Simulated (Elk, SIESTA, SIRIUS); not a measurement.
# Programs and potentials compared: the equilibrium volume of 9 crystals

The same calculation (PBEsol, Γ-centred k mesh with a spacing near 0.25 Å⁻¹, Fermi-Dirac smearing of 0.05 eV, no spin-orbit coupling) was run on each cell with:

- A: SIESTA, PseudoDojo 0.4 standard (PBEsol files), converted to PSML, in atomic orbitals (DZP)
- B: Elk, APW+lo, large basis, all-electron
- C: SIRIUS, PseudoDojo 0.4.1 PBEsol standard (scalar relativistic), cutoffs 765 to 1202 eV

Volumes are energy minima over scaled cells at fixed shape and fractions. Not every cell is the stable form of its formula. Spin polarisation and spin-orbit coupling are off unless named.

| crystal | A (Å³/atom) | B (Å³/atom) | C (Å³/atom) |
| --- | --- | --- | --- |
| GaN (F-43m) | 11.522 | 11.385 | 11.388 |
| NaF (Fm-3m) | 12.298 | 12.405 | 12.390 |
| RuSi (Pm-3m) | 12.457 | 12.340 | 12.343 |
| PbO2 (Fm-3m) | 13.035 | 12.634 | 12.713 |
| Pd (Fm-3m) | 14.573 | 14.525 | 14.531 |
| SnSe (Fm-3m) | 27.135 | 26.270 | 26.288 |
| KCl (Fm-3m) | 30.306 | 30.424 | 30.406 |
| Pb (Fm-3m) | 30.323 | 29.961 | 29.952 |
| NaI (Fm-3m) | 33.144 | 32.832 | 32.811 |

Against the all-electron result, the mean absolute deviation is A 1.37, C 0.12 %. The largest single deviation is +3.29 %, for SnSe in A. The figures use the values as printed. The all-electron reference has errors of its own basis, so a deviation may be partly its. Meshes of this size aren't converged for metals, which the comparison doesn't need. The functional is the same throughout, so these differences measure potentials, basis sets and numerical settings.

The plane-wave pseudopotential volumes follow the all-electron ones closely, whereas the atomic-orbital volumes scatter far more. Since A and C use closely related potentials, most of the error in A probably comes from its compact basis rather than from the pseudopotential approximation.

A expands seven of the cells but contracts NaF and KCl. Two basis errors can compete here: too little radial and angular flexibility weakens the description of bonding and polarisation, while borrowing functions from neighbouring atoms gives spurious attraction that grows on compression. The latter may prevail in NaF and KCl, but NaI expands, so ionic character alone doesn't fix the sign.

PbO2 is the exception for C, with a clearly larger deviation than the other crystals. Elemental Pb agrees well, which suggests a sensitivity specific to the oxide, perhaps in the oxygen potential or in the response of the Pb semicore shell to oxidation. Part of A's excess for PbO2 may therefore not be a basis error. Close agreement in volume doesn't by itself guarantee equally accurate compressibilities or phase energy differences.

Wall times: PBEsol equation of state in SIESTA (9 runs), 1.9 to 13 min each on one thread. They ran on various AMD EPYC, Arm Neoverse and Intel Xeon processors. The times give a sense of scale. The hosts were shared, so the times are rough.
